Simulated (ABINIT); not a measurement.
Crystal: BiO.

```
CELL_PARAMETERS angstrom
1.99990 1.15464 3.12233
-1.99990 1.15464 3.12233
0.00000 -2.30928 3.12233
ATOMIC_POSITIONS crystal
Bi 0.00727 0.00727 0.00727
O 0.26773 0.26773 0.26773
```

The cell comes from a database or a generator and needn't be the stable form of this composition.

Base run:

```yaml
Program: ABINIT 10.8.3 (patched build)
Functional: PBE
Potentials_or_basis: JTH PAW PBE v2.0
Cutoff: 762 eV
k_mesh: 8 × 8 × 8
Occupations: fermi-dirac, width 0.05 eV
Spin: no spin polarisation
```

Its results: band gap on the k mesh none (metal or under the smearing width); pressure -0.2 GPa; largest force 0.014 eV/Å.

Task: After a change of settings the same cell gave: band gap on the k mesh none (metal or under the smearing width); pressure 3.5 GPa; largest force 0.012 eV/Å. Which change was it?
A. functional from PBE to revPBE
B. functional from PBE to PBEsol; potentials or basis from JTH PAW PBE v2.0 to PseudoDojo NC SR PBEsol v0.4.1 standard; cutoff from 762 eV to 1143 eV
C. functional from PBE to BLYP
D. functional from PBE to WC

Result: C.

BLYP binds less tightly than PBE, so the same cell stands under more pressure.

Caveats: spin-orbit coupling is left out, which moves the levels of the heavy elements; an odd number of electrons without spin polarisation forces a metal; a magnetic or distorted state may lie lower; the PAW data sets were made with another functional, which shifts forces and pressure a little (some runs).

Not every run made on this cell is shown here.

Cost: 13 timed runs behind this (inputs of 2 atoms) needed 74 s to 6.7 min of wall time each (median 1.9 min), on one thread of various AMD EPYC and Arm Neoverse processors. Of these: PBE single point (2 runs), 74 s to 1.9 min each; RPBE single point, 1.7 min; BLYP single point, 1.8 min; PBEsol single point (2 runs), 1.9 to 2.5 min each. The times give a sense of scale, and aren't a controlled comparison. The hosts were shared with other jobs, which can slow a run.
